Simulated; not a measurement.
KNiF3: the effect of functional

KNiF3:

```
CELL_PARAMETERS angstrom
4.00000 0.00000 0.00000
0.00000 4.00000 0.00000
0.00000 0.00000 4.00000
ATOMIC_POSITIONS crystal
Ni 0.50000 0.50000 0.50000
K 0.00000 0.00000 0.00000
F 0.50000 0.00000 0.50000
F 0.00000 0.50000 0.50000
F 0.50000 0.50000 0.00000
```

Alike in all runs:

```yaml
Program: an electronic-structure code
Task: band structure
Potentials_or_basis: all-electron LAPW, scalar-relativistic
Cutoff: 393 eV (chosen from the basis error)
Basis_error_allowed: 0.002 eV/atom
k_mesh: 7 × 7 × 7
Occupations: fermi-dirac, width 0.05 eV
Spin: collinear spin, ferromagnetic start
Starting_moments: "[1.0, 0.0, 0.0, 0.0, 0.0] μB"
```

Q: One run gave: pressure -5.5 GPa; moment 1.92 μB. Which functional did it use?
A. r2SCAN
B. LDA
C. PBEsol

A: B.

```tsv
functional	pressure (GPa)	moment (μB)
PBEsol	0.1	2.00
LDA	-5.5	1.92
r2SCAN	0.5	2.00
```

Caveats: a cell with one magnetic atom can't hold antiferromagnetic order, which such compounds often take.

The runs don't all hold the same shells in valence.

Wall times with 5 atoms in the input: PBEsol band structure, 38 s; LDA band structure, 46 s; r2SCAN band structure, 67 s. They ran on 4 threads of Intel Xeon at 2.5 GHz (Skylake/Cascade Lake). The times give a sense of scale, and aren't a controlled comparison. The hosts were shared, and the program was a development build.
